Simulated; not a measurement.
What does the program print for the nuclei with this input?

The cell is an entry of the Crystallography Open Database (COD), taken as it stands.

```yaml
crystal:
  lattice:
    - [2.6059990464, 1.5045742509, 4.78533]
    - [-2.6059990464, 1.5045742509, 4.78533]
    - [0.0, -3.0091485019, 4.78533]
  atoms:
    - { symbol: Li, position: [0.379, 0.379, 0.379] }
    - { symbol: Li, position: [0.621, 0.621, 0.621] }
    - { symbol: Nb, position: [0.1457, 0.1457, 0.1457] }
    - { symbol: Nb, position: [0.8543, 0.8543, 0.8543] }
    - { symbol: O, position: [0.546, 0.943, 0.225] }
    - { symbol: O, position: [0.225, 0.546, 0.943] }
    - { symbol: O, position: [0.943, 0.225, 0.546] }
    - { symbol: O, position: [0.454, 0.057, 0.775] }
    - { symbol: O, position: [0.775, 0.454, 0.057] }
    - { symbol: O, position: [0.057, 0.775, 0.454] }
kpoints:
  mp_grid: { grid: [7, 7, 7] }
scf:
  occupations: { method: fermi_dirac, width: 0.02 }
hamiltonian:
  xc: pbe
  pseudopotentials: { kind: paw }
output:
  forces: true
  stress: true
  populations: true
  efg:
    quadrupole_moments_barn: { Li: -0.0401, Nb: -0.32, O: -0.02558 }
    contact_densities: true
```

```sh
dft run input.yaml --threads 4 --pin off --max-ram 8192MiB --backend cpu --events-out ev --progress --plain --runs-dir out
```

Of the output, the block on the nuclei alone is shown; the set-up, the SCF iterations, energies, forces and stress are cut. One atom of each set with nearly equal values is shown.

```
--- PAW observables at the nuclei: V_zz in 10²¹ V/m², potentials from the cell's mean, atoms counted from 1 ---
  atom   1  Li V_zz =    +0.129611   η = 0.0000   by run symmetry: allowed   C_q = -0.1257 MHz
            electrostatic potential = -171.376647 V   contact ρ = 94.403665 e/Å³
  atom   3  Nb V_zz =   +11.865309   η = 0.0000   by run symmetry: allowed   C_q = -91.8086 MHz
            electrostatic potential = -6132.407401 V   contact ρ = 540931.965897 e/Å³
  atom   5  O  V_zz =    -1.818347   η = 0.8295   by run symmetry: allowed   C_q = +1.1247 MHz
            electrostatic potential = -623.426698 V   contact ρ = 2157.731211 e/Å³
```

The run took 4.2 s of wall time (15 s of CPU time) and 0.68 GiB at its peak, on 4 threads of Intel Xeon Platinum 8488C (Sapphire Rapids) (x86_64; 16 cores open to the job, memory cap 8.0 GiB, no GPU), a shared host with a load of 0.3 a core.

The calculated pressure of 6 GPa (PBE) comes largely from the unrelaxed atoms: it is 1.8 GPa once they are relaxed in the same cell. The largest force is 1.1 eV/Å, so the atoms aren't at the calculated equilibrium and relaxing them would move these values. Without spin–orbit coupling (the program notes it for Nb) the gradients can shift by some per cent, and by up to a factor of two, as the program warns. With these PAW files V_zz is typically within 2 to 3 % of all-electron values, but misses above 10 % occur on Li.
